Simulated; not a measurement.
## W2N: energy along a strain

W2N, P-3m1, a = 2.833 Å, c = 17.590 Å (as given, not relaxed at this level: 0.2 GPa, forces to 0.07 eV/Å). The structure is a Materials Project entry; whether it is the stable form wasn't checked. The program: PBE, PAW, 420 eV, Γ-centred 18×18×4 mesh on 9 atoms, Gaussian smearing 0.15 eV; no spin polarisation. Cell vectors (Å): 2.833 0.000 0.000; -1.416 2.453 0.000; 0.000 0.000 17.590. The cell is strained by x per cent times the pattern (1 -1 0 0 0 0) in the order xx yy zz yz xz xy (engineering shears), with fractional coordinates held. y is the free energy over the start, V0 = 13.582 Å³/atom.

| x (%) | y (meV/atom) |
| --- | --- |
| -4.00 | ? |
| -2.00 | 5.19 |
| 0.00 | 0.00 |
| 1.00 | 1.23 |
| 3.00 | 10.51 |
| 4.00 | 18.54 |

Question: Fit y = c1 x + c2 x² + c3 x³ to the other rows, get the stiffness along the pattern, and predict the missing energy.

Answer: Least squares on the rows shown. y = −0.045750 x + 1.2386 x² − 0.017321 x³. The clamped-ion stiffness p·C·p = 2 × 12.39 eV × 160.2 / 13.582 Å³ = 292 GPa (second derivative at the start, which stands under stress). At x = -4.00 the fit asked for gives 21.11 meV/atom. The run gave 21.36 meV/atom, so the fit is 0.25 meV/atom too low, 1.2 % of the span of the series, against an rms of 0.03 meV/atom on the fitted rows. The row lies outside the fitted range. With a term in x⁴ added, a fit to the same known rows (none to spare) predicts 22.90 meV/atom, which misses by about as much or more on the other side: the known rows don't fix the higher terms.

The cell has an odd number of electrons and ran without spin polarisation, so a magnetic or disproportionated state may lie lower. Spin–orbit coupling is left out, which can shift energies with elements as heavy as these.

Cost: 6 runs of about 15 core-minutes in all, on Arm Neoverse V2 (shared hosts).